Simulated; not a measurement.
**AlGaN2: a stacking-fault curve**

This session takes AlGaN2 and sets out to slide the crystal rigidly across a (0 0 1) plane.

Computed with an electronic-structure code (DFT r2SCAN, scalar-relativistic, plane waves, PAW, unless a step's input says otherwise).

2 further runs of the same task are left out: 2 set aside as unsound or not needed.

### Step 1. The structure to begin with

Symmetry: P3m1, No. 156, trigonal system. The conventional cell has a = 3.143 Å, b = 3.143 Å, c = 5.093 Å, α = 90.00°, β = 90.00°, γ = 120.00°. Al (site symmetry 3m) is surrounded by 4 N at 1.89 to 1.90 Å. Ga (site symmetry 3m) is surrounded by 4 N at 1.93 to 1.96 Å. N (site symmetry 3m) is surrounded by 3 Al at 1.90 Å and 1 Ga at 1.96 Å. Around N (site symmetry 3m) lie 1 Al at 1.89 Å and 3 Ga at 1.93 Å.

Coordinates:

```
CELL_PARAMETERS angstrom
-3.14336 0.00000 0.00000
-1.57168 -2.72223 0.00000
0.00000 0.00000 10.18610
ATOMIC_POSITIONS crystal
Al 0.00000 0.00000 0.49966
Al 0.00000 0.00000 0.99966
Ga 0.66667 0.66667 0.24865
Ga 0.66667 0.66667 0.74865
N 0.66667 0.66667 0.05610
N 0.66667 0.66667 0.55610
N 0.00000 0.00000 0.31379
N 0.00000 0.00000 0.81379
```

It goes back to an entry of the Materials Project, which need not be the stable form.

It is built from the cell relaxed beforehand with the same method (10.90 Å³/atom).

### Step 2. Zero of energy

The cell is repeated 2 times, 8 atoms in all. The reference gives a free energy of -10209.6819 eV, pressure 0.00 GPa, largest force 0.003 eV/Å and gap on the mesh 3.39 eV. It was computed beforehand with the settings of the runs below.

### Step 3. Setting up a stacking-fault curve

The cut lies on the cell's a–b face, a (0 0 1) plane of area 8.56 Å², between layers 1.96 Å apart (N below, Ga above); the cell is 10.2 Å thick. Vector c is tilted by f times 1·a + 0·b (length 3.143 Å) with the atoms' Cartesian places fixed: one unrelaxed fault per cell.

### Step 4. At f = 0.200

input.yaml

```yaml
crystal:
  lattice:
    - [-3.1433640905, 0.0, 0.0]
    - [-1.5716820453, -2.7222331557, 0.0]
    - [-0.6286728181, 0.0, 10.1861002208]
  atoms:
    - { symbol: Al, position: [-0.0694512556, 0.0, 0.3472562779] }
    - { symbol: Al, position: [-0.1694512556, 0.0, 0.8472562779] }
    - { symbol: Ga, position: [0.6474165461, 0.6666666667, 0.0962506028] }
    - { symbol: Ga, position: [0.5474165461, 0.6666666667, 0.5962506028] }
    - { symbol: "N", position: [0.4859262567, 0.6666666667, 0.9037020499] }
    - { symbol: "N", position: [0.5859262567, 0.6666666667, 0.4037020499] }
    - { symbol: "N", position: [-0.0322782149, 0.0, 0.1613910744] }
    - { symbol: "N", position: [-0.1322782149, 0.0, 0.6613910744] }
basis:
  ecutwfc: 500
kpoints:
  mp_grid: { grid: [8, 8, 3] }
hamiltonian:
  xc: r2scan
scf:
  occupations: { method: gaussian, width: 0.05 }
output:
  forces: true
  stress: true
  eigenvalues: true
```

The run is started by

```console
dft run input.yaml --threads 2 --pin off --max-ram 5120MiB --backend cpu --events-out ev --progress --plain --runs-dir out
```

The log of the run (excerpt; [...] marks lines left out):

```text
Warning: RAYON_NUM_THREADS=2 ignored (pool sized by the plan → 2); use --threads N
[...]
Pseudopotentials: kind: paw
Pseudopotential: Al, paw, valence charge 3, recommended cutoff 500 eV (meta_gga), Al.paw
Pseudopotential: Ga, paw, valence charge 13, recommended cutoff 500 eV (meta_gga), Ga.paw
Pseudopotential: N, paw, valence charge 5, recommended cutoff 500 eV (meta_gga), N.paw
Functional definition: r2SCAN
[...]
Crystal: 8 atoms, lattice volume = 87.162 Å³
Basis set: ecut = 500 eV, 2201 PW (Γ), exchange–correlation on 96×96×300 points (64 copies of the dense FFT grid, shifted against one another)
Bands: 34, of which v1, the nominal top of the filled ones, is band 26 counted from 1 (25 counted from 0)
Symmetry: 1 space group operations
Space group: P1 (ITA 1), of the structure as read, at distance tolerance 4.4e-5 Å
k-points: 98 of 192 (time reversal used)
[...]
SCF iter   1: F=—  HF=-10209.092392 eV  |F-HF|=—  |Δ(HF+E_count)|=         —  Δρ=1.00e-2  dr2=5.73e-2  dr2_τ=4.90e-1  ethr=1.77e-3  ⟨swp⟩=6.5  Hψ=14892  notcnv=0  defer=23
[...]
SCF iter   8: F=-10209.290771 eV  HF=-10209.290771 eV  |F-HF|=3.23e-8  |Δ(HF+E_count)|=   4.70e-8  Δρ=7.52e-6  dr2=5.87e-8  dr2_τ=3.83e-9  ethr=1.92e-10  ⟨swp⟩=9.6  Hψ=14285  notcnv=0
[...]
SCF converged after 8 iterations
Free energy (F): -10209.290771 eV
[...]
E sigma→0 (E₀):  -10209.290771 eV
Fermi energy:    9.978081 eV
[...]
--- Forces (eV/Å), atoms counted from 1 ---
  atom   1  Al     0.05265734    -0.01855043     0.11378674
  atom   2  Al    -0.12818516    -0.14176585    -0.20390362
  atom   3  Ga     0.87811964     0.12685163    -0.27787001
  atom   4  Ga    -0.01801629    -0.00079269     0.08800140
  atom   5  N     -1.01841989     0.17127995     0.37944496
  atom   6  N     -0.00122190    -0.00529931    -0.08032502
  atom   7  N      0.27521850    -0.14727386     0.07143249
  atom   8  N     -0.04014988     0.01554731    -0.09008457
[...]
--- Stress (GPa, compression-positive) ---
       -2.319492      -0.713645       5.324564
       -0.713642      -0.049336      -0.415856
        5.324567      -0.415763       0.216575
  P = ⅓ Tr σ = -0.7174 GPa (-7.174 kbar)
--- Band table (eV; the first three rows and the last of 98) ---
[...]
```

Wall time 21 s (2 threads of AMD EPYC 7R43 (Zen 3), shared host); peak memory 0.7 GiB.

### Step 5. At f = 0.400

input.yaml

```yaml
crystal:
  lattice:
    - [-3.1433640905, 0.0, 0.0]
    - [-1.5716820453, -2.7222331557, 0.0]
    - [-1.2573456362, 0.0, 10.1861002208]
  atoms:
    - { symbol: Al, position: [-0.1389025112, 0.0, 0.3472562779] }
    - { symbol: Al, position: [-0.3389025112, 0.0, 0.8472562779] }
    - { symbol: Ga, position: [0.6281664255, 0.6666666667, 0.0962506028] }
    - { symbol: Ga, position: [0.4281664255, 0.6666666667, 0.5962506028] }
    - { symbol: "N", position: [0.3051858467, 0.6666666667, 0.9037020499] }
    - { symbol: "N", position: [0.5051858467, 0.6666666667, 0.4037020499] }
    - { symbol: "N", position: [-0.0645564298, 0.0, 0.1613910744] }
    - { symbol: "N", position: [-0.2645564298, 0.0, 0.6613910744] }
basis:
  ecutwfc: 500
kpoints:
  mp_grid: { grid: [8, 8, 3] }
hamiltonian:
  xc: r2scan
scf:
  occupations: { method: gaussian, width: 0.05 }
output:
  forces: true
  stress: true
  eigenvalues: true
```

The run is started by

```console
dft run input.yaml --threads 2 --pin off --max-ram 5120MiB --backend cpu --events-out ev --progress --plain --runs-dir out
```

The log of the run (excerpt; [...] marks lines left out):

```text
[...]
SCF converged after 8 iterations
Free energy (F): -10208.449962 eV
[...]
E sigma→0 (E₀):  -10208.449962 eV
Fermi energy:    9.859075 eV
[...]
--- Forces (eV/Å), atoms counted from 1 ---
  atom   1  Al     0.03929741    -0.06517737     0.29279408
  atom   2  Al    -0.07060220    -0.38894253    -0.58201295
  atom   3  Ga     0.76649556     0.39043855    -0.04473814
  atom   4  Ga    -0.01512706    -0.00380440     0.23439333
  atom   5  N     -0.91969879     0.53315265     0.30010534
  atom   6  N     -0.00189200    -0.01809806    -0.20789028
  atom   7  N      0.23467153    -0.50113336     0.24884451
  atom   8  N     -0.03315056     0.05356644    -0.24098054
[...]
--- Stress (GPa, compression-positive) ---
       -7.227735      -0.672967       4.496920
       -0.672969      -0.056919      -1.694951
        4.496921      -1.694864       3.315457
  P = ⅓ Tr σ = -1.3231 GPa (-13.231 kbar)
--- Band table (eV; the first three rows and the last of 98) ---
[...]
```

Wall time 22 s (2 threads of AMD EPYC 7R43 (Zen 3), shared host); peak memory 0.7 GiB.

### Step 6. f = 0.100

input.yaml

```yaml
crystal:
  lattice:
    - [-3.1433640905, 0.0, 0.0]
    - [-1.5716820453, -2.7222331557, 0.0]
    - [-0.314336409, 0.0, 10.1861002208]
  atoms:
    - { symbol: Al, position: [-0.0347256278, 0.0, 0.3472562779] }
    - { symbol: Al, position: [-0.0847256278, 0.0, 0.8472562779] }
    - { symbol: Ga, position: [0.6570416064, 0.6666666667, 0.0962506028] }
    - { symbol: Ga, position: [0.6070416064, 0.6666666667, 0.5962506028] }
    - { symbol: "N", position: [0.5762964617, 0.6666666667, 0.9037020499] }
    - { symbol: "N", position: [0.6262964617, 0.6666666667, 0.4037020499] }
    - { symbol: "N", position: [-0.0161391074, 0.0, 0.1613910744] }
    - { symbol: "N", position: [-0.0661391074, 0.0, 0.6613910744] }
basis:
  ecutwfc: 500
kpoints:
  mp_grid: { grid: [8, 8, 3] }
hamiltonian:
  xc: r2scan
scf:
  occupations: { method: gaussian, width: 0.05 }
output:
  forces: true
  stress: true
  eigenvalues: true
```

The run is started by

```console
dft run input.yaml --threads 2 --pin off --max-ram 5120MiB --backend cpu --events-out ev --progress --plain --runs-dir out
```

The log of the run (excerpt; [...] marks lines left out):

```text
Warning: RAYON_NUM_THREADS=2 ignored (pool sized by the plan → 2); use --threads N
[...]
[... 5 set-up lines as earlier in the session ...]
[...]
Crystal: 8 atoms, lattice volume = 87.162 Å³
Basis set: ecut = 500 eV, 2211 PW (Γ), exchange–correlation on 96×96×300 points (64 copies of the dense FFT grid, shifted against one another)
Bands: 34, of which v1, the nominal top of the filled ones, is band 26 counted from 1 (25 counted from 0)
[... 2 set-up lines as earlier in the session ...]
k-points: 98 of 192 (time reversal used)
[...]
SCF converged after 8 iterations
Free energy (F): -10209.583007 eV
[...]
E sigma→0 (E₀):  -10209.583007 eV
Fermi energy:    10.010456 eV
[...]
--- Forces (eV/Å), atoms counted from 1 ---
  atom   1  Al     0.03071447    -0.00466017     0.03317469
  atom   2  Al    -0.08043104    -0.03851336    -0.05275941
  atom   3  Ga     0.44815267     0.03284762    -0.11131132
  atom   4  Ga    -0.01005425    -0.00017945     0.02603385
  atom   5  N     -0.51744587     0.04489372     0.13880096
  atom   6  N     -0.00049859    -0.00134831    -0.02430427
  atom   7  N      0.15202349    -0.03702283     0.01670815
  atom   8  N     -0.02246854     0.00397589    -0.02587355
[...]
--- Stress (GPa, compression-positive) ---
       -0.583946      -0.378718       2.835798
       -0.378716      -0.017532      -0.098405
        2.835799      -0.098294      -0.074420
  P = ⅓ Tr σ = -0.2253 GPa (-2.253 kbar)
--- Band table (eV; the first three rows and the last of 98) ---
[...]
```

Run time: 23 s. Hardware: 2 threads of AMD EPYC 7R43 (Zen 3), shared host; peak memory 0.69 GiB.

### Step 7. At f = 0.300

input.yaml

```yaml
crystal:
  lattice:
    - [-3.1433640905, 0.0, 0.0]
    - [-1.5716820453, -2.7222331557, 0.0]
    - [-0.9430092271, 0.0, 10.1861002208]
  atoms:
    - { symbol: Al, position: [-0.1041768834, 0.0, 0.3472562779] }
    - { symbol: Al, position: [-0.2541768834, 0.0, 0.8472562779] }
    - { symbol: Ga, position: [0.6377914858, 0.6666666667, 0.0962506028] }
    - { symbol: Ga, position: [0.4877914858, 0.6666666667, 0.5962506028] }
    - { symbol: "N", position: [0.3955560517, 0.6666666667, 0.9037020499] }
    - { symbol: "N", position: [0.5455560517, 0.6666666667, 0.4037020499] }
    - { symbol: "N", position: [-0.0484173223, 0.0, 0.1613910744] }
    - { symbol: "N", position: [-0.1984173223, 0.0, 0.6613910744] }
basis:
  ecutwfc: 500
kpoints:
  mp_grid: { grid: [8, 8, 3] }
hamiltonian:
  xc: r2scan
scf:
  occupations: { method: gaussian, width: 0.05 }
output:
  forces: true
  stress: true
  eigenvalues: true
```

The run is started by

```console
dft run input.yaml --threads 2 --pin off --max-ram 5120MiB --backend cpu --events-out ev --progress --plain --runs-dir out
```

The log of the run (excerpt; [...] marks lines left out):

```text
Warning: RAYON_NUM_THREADS=2 ignored (pool sized by the plan → 2); use --threads N
[...]
[... 5 set-up lines as earlier in the session ...]
[...]
Crystal: 8 atoms, lattice volume = 87.162 Å³
Basis set: ecut = 500 eV, 2193 PW (Γ), exchange–correlation on 96×96×300 points (64 copies of the dense FFT grid, shifted against one another)
Bands: 34, of which v1, the nominal top of the filled ones, is band 26 counted from 1 (25 counted from 0)
[... 2 set-up lines as earlier in the session ...]
k-points: 98 of 192 (time reversal used)
[...]
SCF converged after 8 iterations
Free energy (F): -10208.860347 eV
[...]
E sigma→0 (E₀):  -10208.860347 eV
Fermi energy:    9.918318 eV
[...]
--- Forces (eV/Å), atoms counted from 1 ---
  atom   1  Al     0.05772848    -0.04062547     0.21272051
  atom   2  Al    -0.12266399    -0.27513015    -0.40625022
  atom   3  Ga     1.07046309     0.26177925    -0.24445064
  atom   4  Ga    -0.02096134    -0.00201454     0.16698388
  atom   5  N     -1.25987261     0.35264239     0.43603828
  atom   6  N     -0.00199034    -0.01140984    -0.15020005
  atom   7  N      0.32377260    -0.31871159     0.15739174
  atom   8  N     -0.04645551     0.03347496    -0.17172812
[...]
--- Stress (GPa, compression-positive) ---
       -4.855345      -0.885192       6.321109
       -0.885192      -0.065294      -0.984705
        6.321111      -0.984619       1.528963
  P = ⅓ Tr σ = -1.1306 GPa (-11.306 kbar)
--- Band table (eV; the first three rows and the last of 98) ---
[...]
```

Wall time 21 s (2 threads of AMD EPYC 7R43 (Zen 3), shared host); peak memory 0.7 GiB.

### Step 8. f = 0.500

input.yaml

```yaml
crystal:
  lattice:
    - [-3.1433640905, 0.0, 0.0]
    - [-1.5716820453, -2.7222331557, 0.0]
    - [-1.5716820452, 0.0, 10.1861002208]
  atoms:
    - { symbol: Al, position: [-0.173628139, 0.0, 0.3472562779] }
    - { symbol: Al, position: [-0.423628139, 0.0, 0.8472562779] }
    - { symbol: Ga, position: [0.6185413653, 0.6666666667, 0.0962506028] }
    - { symbol: Ga, position: [0.3685413653, 0.6666666667, 0.5962506028] }
    - { symbol: "N", position: [0.2148156417, 0.6666666667, 0.9037020499] }
    - { symbol: "N", position: [0.4648156417, 0.6666666667, 0.4037020499] }
    - { symbol: "N", position: [-0.0806955372, 0.0, 0.1613910744] }
    - { symbol: "N", position: [-0.3306955372, 0.0, 0.6613910744] }
basis:
  ecutwfc: 500
kpoints:
  mp_grid: { grid: [8, 8, 3] }
hamiltonian:
  xc: r2scan
scf:
  occupations: { method: gaussian, width: 0.05 }
output:
  forces: true
  stress: true
  eigenvalues: true
```

The run is started by

```console
dft run input.yaml --threads 2 --pin off --max-ram 5120MiB --backend cpu --events-out ev --progress --plain --runs-dir out
```

The log of the run (excerpt; [...] marks lines left out):

```text
Warning: crystal.symmetry: narrowed to the stabiliser of the k-point mesh — unitary ops 2 → 1; excluded 1 operation that carries a point of the 8×8×3 mesh (shift [0, 0, 0]) off the mesh (the run samples exactly the mesh kpoints.mp_grid names, as under crystal.symmetry.detect: false, and [...]
Warning: RAYON_NUM_THREADS=2 ignored (pool sized by the plan → 2); use --threads N
[...]
[... 5 set-up lines as earlier in the session ...]
[...]
Crystal: 8 atoms, lattice volume = 87.162 Å³
Basis set: ecut = 500 eV, 2197 PW (Γ), exchange–correlation on 96×96×320 points (64 copies of the dense FFT grid, shifted against one another)
Bands: 34, of which v1, the nominal top of the filled ones, is band 26 counted from 1 (25 counted from 0)
[... 1 set-up line as earlier in the session ...]
[...]
SCF iter   8: F=-10208.276290 eV  HF=-10208.276290 eV  |F-HF|=1.42e-8  |Δ(HF+E_count)|=   1.23e-7  Δρ=6.78e-6  dr2=4.08e-8  dr2_τ=5.21e-9  ethr=1.92e-10  ⟨swp⟩=9.6  Hψ=14108  notcnv=0
[...]
SCF converged after 8 iterations
Free energy (F): -10208.276290 eV
[...]
E sigma→0 (E₀):  -10208.276290 eV
Fermi energy:    9.831210 eV
[...]
--- Forces (eV/Å), atoms counted from 1 ---
  atom   1  Al    -0.00000066    -0.07718373     0.32326201
  atom   2  Al    -0.00000087    -0.43467319    -0.65276723
  atom   3  Ga    -0.00000077     0.44598885     0.06955985
  atom   4  Ga    -0.00000172    -0.00485733     0.26164910
  atom   5  N     -0.00001539     0.61515654     0.20647994
  atom   6  N     -0.00000914    -0.02134216    -0.23054982
  atom   7  N      0.00002074    -0.58673887     0.29070612
  atom   8  N      0.00002011     0.06365508    -0.26877423
[...]
--- Stress (GPa, compression-positive) ---
       -8.221878      -0.000016       0.000015
       -0.000016      -0.050524      -2.064813
        0.000015      -2.064724       4.166889
  P = ⅓ Tr σ = -1.3685 GPa (-13.685 kbar)
--- Band table (eV; the first three rows and the last of 98) ---
[...]
```

It took 21 s on 2 threads of AMD EPYC 7R43 (Zen 3), shared host; peak memory 0.71 GiB.

### Step 9. The scan collected

The scan, with free energies counted from the undisturbed cell:

```
    f  γ (mJ/m²)  shear traction (GPa)  gap on the mesh (eV)
0.000          0                   0.0                  3.39
0.100        185                  11.8                  3.33
0.200        732                  22.5                  3.19
0.300       1538                  27.1                  2.99
0.400       2307                  19.4                  2.80
0.500       2632                   0.0                  2.72
```

Not run, since symmetry makes them alike: 0.600 repeats 0.400, 0.800 repeats 0.200, 0.700 repeats 0.300, 0.900 repeats 0.100. Energy, pressure and gap are the same there.

### Step 10. Results

```
                      quantity                    value
  highest fault energy sampled  2632 mJ/m² at f = 0.500
largest shear traction sampled                 27.1 GPa
```

Of the points run, the one at f = 0.500 is highest, 2632 mJ/m². The values are for rigid blocks: relaxation normal to the plane would bring them down. The gap on the mesh stays between 2.72 and 3.39 eV.
